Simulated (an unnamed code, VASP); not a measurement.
**MnO: VASP beside the unnamed code**

File INCAR:

```
SYSTEM = MnO
ALGO = Normal
EDIFF = 1E-6
ENCUT = 520
GGA = PE
ISIF = 2
ISMEAR = 0
LASPH = .TRUE.
LCHARG = .FALSE.
LDAU = .TRUE.
LDAUJ = 0 0
LDAUL = 2 -1
LDAUPRINT = 1
LDAUTYPE = 2
LDAUU = 3.9 0
LMAXMIX = 4
LREAL = .FALSE.
LWAVE = .FALSE.
NBANDS = 16
NELM = 150
PREC = Accurate
SIGMA = 0.05
```

KPOINTS

```
k-points
0
G
  12 12 12
  0 0 0
```

POSCAR

```
MnO
1.0
    0.0000000000      2.2220003343      2.2220003343
    2.2220003343      0.0000000000      2.2220003343
    2.2220003343      2.2220003343      0.0000000000
Mn O
1 1
Direct
    0.0000000000      0.0000000000      0.0000000000
    0.5000000000      0.5000000000      0.5000000000
```

Input for the unnamed code:

```yaml
crystal:
  lattice:
    - [0.0, 2.2220003343, 2.2220003343]
    - [2.2220003343, 0.0, 2.2220003343]
    - [2.2220003343, 2.2220003343, 0.0]
  atoms:
    - { symbol: Mn, position: [0.0, 0.0, 0.0] }
    - { symbol: O, position: [0.5, 0.5, 0.5] }
basis:
  ecutwfc: 420
  ecutrho_ratio: 4
kpoints:
  mp_grid: { grid: [12, 12, 12] }
hamiltonian:
  xc: pbe
  hubbard: { sites: [{ species: Mn, l: d, u_eff: 3.9 }] }
scf:
  occupations: { method: gaussian, width: 0.05 }
output:
  forces: true
  stress: true
  eigenvalues: true
  populations: true
  hubbard: { sites: [{ species: Mn, l: d }] }
```

Alike in both runs: task single point; functional PBE; k mesh 12 × 12 × 12; occupations gaussian, width 0.05 eV; no spin polarisation; Hubbard terms Mn d U = 3.9 eV.

|  | VASP | unnamed code |
| --- | --- | --- |
| version | VASP 6.6.1 | unnamed code |
| potentials or method | VASP PAW PBE potentials, release 64 (Mn_pv, O) | scalar-relativistic, plane waves, PAW |
| plane-wave cutoff (eV) | 520 | 420 |
| valence electrons in the cell | 19 | 21 |

```csv
,VASP,unnamed code,unnamed code less VASP
gap on the k mesh at the Fermi level (eV),none,none,-
pressure (GPa),-26.7,-27.6,-0.85
```

The programs project onto different local orbitals, so the same U acts differently. A gap of «none» marks a metal or a gap that the smearing closes. The two sets of potentials don't hold the same shells in valence. The unnamed code warned: «filled_band_counts_differ_across_k_points».

Caveats: an odd number of electrons without spin polarisation forces a metal; a magnetic or distorted state may lie lower; the run has no spin polarisation; U without spin polarisation on a metal has little footing. Spin polarisation is off, so any magnetic state and its effect on volume and gap are missing.

How long it took:

- unnamed code: 2.2 s of wall time on 4 threads of an Arm Neoverse N1, started by `dft run input.yaml --threads 4 --pin off --max-ram 9216MiB --backend cpu --events-out ev --progress --plain --runs-dir out`.

Each run was timed once on a shared host, so it is rough. A time includes anything else that the run computed. The unnamed code was a development build.
